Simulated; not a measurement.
## LiH (Fm-3m): gap, valleys and masses

```
Li H
1.0
     0.00000    2.00233    2.00233
     2.00233    0.00000    2.00233
     2.00233    2.00233    0.00000
Li H
1 1
Direct
  0.00000 0.00000 0.00000
  0.50000 0.50000 0.50000
```

Conventional cell: a = 4.005 Å, b = 4.005 Å, c = 4.005 Å, α = 90.00°, β = 90.00°, γ = 90.00°. Li (atom 1) is surrounded by 6 H at 2.00 Å. H (atom 2) is surrounded by 6 Li at 2.00 Å.

Computed, not measured; unless marked otherwise by r²SCAN, all-electron LAPW, scalar-relativistic. k mesh 10×10×10, fixed occupations, basis error target 1 meV/atom. The cell was relaxed by PAW under this functional, which moved its volume by -5 % from the database entry's.

Extrema are searched on a 16×16×16 mesh and refined by Newton steps; masses come from band slopes 0.005 Å⁻¹ away, 1/m* = (1/ħ²) d²E/dk², negative for holes (the finite step makes the lightest masses up to about 3 % heavy). k is in units of the reciprocal vectors.

Where are the band edges, and is the gap direct?

The valence maximum lies at X (0.000, -0.500, -0.500) and the conduction minimum at X (0.000, -0.500, -0.500), so the generalised Kohn-Sham gap of 3.632 eV is direct.

What are the electron masses at the edge?

The principal masses are 0.129, 0.981, 0.981 mₑ. One valley has a density-of-states mass (m₁m₂m₃)^(1/3) = 0.499; 3 valleys give N^(2/3) times that, 1.04; the direction-averaged conductivity mass 3/Σ(1/mᵢ) is 0.307 mₑ.

What are the hole masses at the edge?

The principal masses are 0.168, 4.17, 4.17 mₑ. One valley has a density-of-states mass (m₁m₂m₃)^(1/3) = 1.43; 3 valleys give N^(2/3) times that, 2.97; the direction-averaged conductivity mass 3/Σ(1/mᵢ) is 0.467 mₑ.

Along the Cartesian direction 11-2 the conduction slope is 0.08145 eV·Å one step out. What is it four steps out, and what does that say?

0.3254 eV·Å, 3.995 times the first; a parabola would give 4, so the band is nearly parabolic here.

What electronic dielectric constant and refractive index follow from the same bands (independent particles)?

ε∞ = (3.80, 3.80, 3.80), so n ≈ √ε∞ = 1.95 (mean over directions) well under the gap and the normal reflectivity is ((n − 1)/(n + 1))² = 0.104. Local fields, left out here, lower ε∞ by several per cent.

What gap does PAW give in the same cell?

3.629 eV, -3 meV from the LAPW value.

Cells strained by ±0.5 % (all lengths, zz alone, equal engineering shears γ in yz, zx, xy; ions relaxed) give deformation potentials. How do the edge levels move, in eV per unit strain against the centre of the top valence set?

| point | k | side | bands | level (eV) | d/dlnV | d/dε_zz | d/dγ |
| --- | --- | --- | --- | --- | --- | --- | --- |
| Gamma | 0.00 0.00 0.00 | valence | 1 | -5.531 | 3.87 | 1.25 | 0.00* |
| Gamma | 0.00 0.00 0.00 | conduction | 1 | 17.550 | -13.64 | -16.26 | -0.01* |
| X | 0.00 -0.50 -0.50 | valence | 1 | 0.000 | 0.00 | 0.00 | 0.00* |
| X | 0.00 -0.50 -0.50 | conduction | 1 | 3.633 | 0.62 | 2.65 | 0.00* |
| X | -0.50 -0.50 0.00 | valence | 1 | 0.000 | 0.00 | -7.87 | 0.00* |
| X | -0.50 -0.50 0.00 | conduction | 1 | 3.633 | 0.62 | -11.32 | 0.00* |
| L | -0.50 0.00 0.00 | valence | 1 | -2.608 | 2.87 | 0.24 | 3.62 |
| L | -0.50 0.00 0.00 | conduction | 1 | 5.541 | -2.55 | -5.18 | 3.81 |
| L | -0.50 -0.50 -0.50 | valence | 1 | -2.608 | 2.87 | 0.24 | -10.85 |
| L | -0.50 -0.50 -0.50 | conduction | 1 | 5.541 | -2.55 | -5.18 | -11.44 |

Sets with another level within 0.15 eV are left out, since it mixes in under strain; the reference set stays in any case. Entries marked * vanish by symmetry to first order; what they show is the residue of the finite step. These cells use a basis error target of 0.5 meV/atom.

Keep in mind: semilocal gaps are low, and what follows the gap (onsets, screening, light masses) shifts with it; the frozen-core PAW files of the compared runs were fitted under PBE, their cores solved anew for this functional.

Run times: 12 timed runs behind this (inputs of 2 atoms) took 1.5 to 13 s of wall time each (median 5 s), on one thread of Intel Xeon Platinum 8259CL (Skylake/Cascade Lake). Of these: r2SCAN band structure, 13 s. Launch command: `dft run input.yaml --threads 1 --pin off --max-ram 3072MiB --backend cpu --events-out ev --progress --plain --runs-dir out`. The hosts were shared, so the times are rough. The program was a development build.
